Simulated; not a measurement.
Debugging a comparison of functionals at one structure of Cs, space group Fm-3m (the Python package of the program (0.2.0)).

`xc.py`
```python
"""Functional comparison for Cs (totals differ with the potentials too)."""

import csv

import dft as az

lattice = az.Lattice.of(
    [0.0, 2.992, 2.992],
    [2.992, 0.0, 2.992],
    [2.992, 2.992, 0.0],
)
sites = [
    ("Cs", [0.0, 0.0, 0.0]),
]
structure = az.Crystal(lattice=lattice)
for symbol, position in sites:
    structure = structure.atom(symbol, position)

calc = (
    structure.calculation()
    .kpoints(mesh=(8, 8, 8))
    .basis(40)
    .occupations("Fermi-Dirac", width=0.1)
    .scf(max_iterations=100)
    .stress()
)

rows = []
for value in ["blyp", "pbesol", "lda"]:
    summary = calc.functional(value).run(threads=1, pin="off").report
    rows.append((value, summary["free_energy_ev"] / len(summary["lattice"]["sites"]), summary["n_iterations"], sum(summary["stress_gpa"][i][i] for i in range(3)) / 3, summary["n_kpoints"]))

with open("xc.csv", "w", newline="") as handle:
    writer = csv.writer(handle)
    writer.writerow(["functional", "F/atom (eV)", "iterations", "P (GPa)", "k-points"])
    writer.writerows([round(v, 5) if isinstance(v, float) else v for v in row] for row in rows)
print(open("xc.csv").read())
```

Output of `python xc.py`:
```text
DeckWarning: basis.ecutwfc = 40 eV is below the records' recommended 420 eV, and the density's cutoff is lower with it unless basis.ecutrho_ratio is high enough to keep the records' density cutoff: compare with a run at a higher cutoff
DeckWarning: basis.ecutrho_ratio 4 (ecutrho = 160 eV, dense FFT grid 9×9×9): the grid does not resolve the core-correction charge of Cs (measure 1.64 e/Å^2.5); warned from 0.08. The energy and each [...]
functional,F/atom (eV),iterations,P (GPa),k-points
blyp,-5660.48036,10,8.23675,29
pbesol,-5557.21992,6,8.87133,29
lda,-5475.96908,6,6.76126,29
```
(Warnings from the package without file and line, shortened.)

No error stopped it. What is wrong with the input all the same?

The fault: a cutoff meant in rydberg is read as eV, so the basis is far too small. The change:

```diff
--- before
+++ after
@@ -21,3 +21,3 @@
     .kpoints(mesh=(8, 8, 8))
-    .basis(40)
+    .basis(35 * az.Ry)
     .occupations("Fermi-Dirac", width=0.1)
```

With that change:

Running `python xc.py` prints:
```text
functional,F/atom (eV),iterations,P (GPa),k-points
blyp,-5688.76496,6,5.29347,29
pbesol,-5585.40866,7,3.64428,29
lda,-5504.61507,6,2.95001,29
```

Reading the output:
- BLYP can be off by several per cent in the lattices of metals, and by several GPa in the pressure at a fixed cell.
- The mesh is modest for a metal, so energies can be off by several to tens of meV an atom and pressures by half a GPa or more; differences at equal mesh fare better.
- Pressure is positive in compression.
- This isn't the structure that Cs takes at ambient conditions.
- Total energies of different functionals can't be compared; pressures, moments and gaps at this one structure can.
- The whole script took 3.4 s on 1 thread of Arm Neoverse V2, with other jobs on the host, peak memory 0.36 GiB.
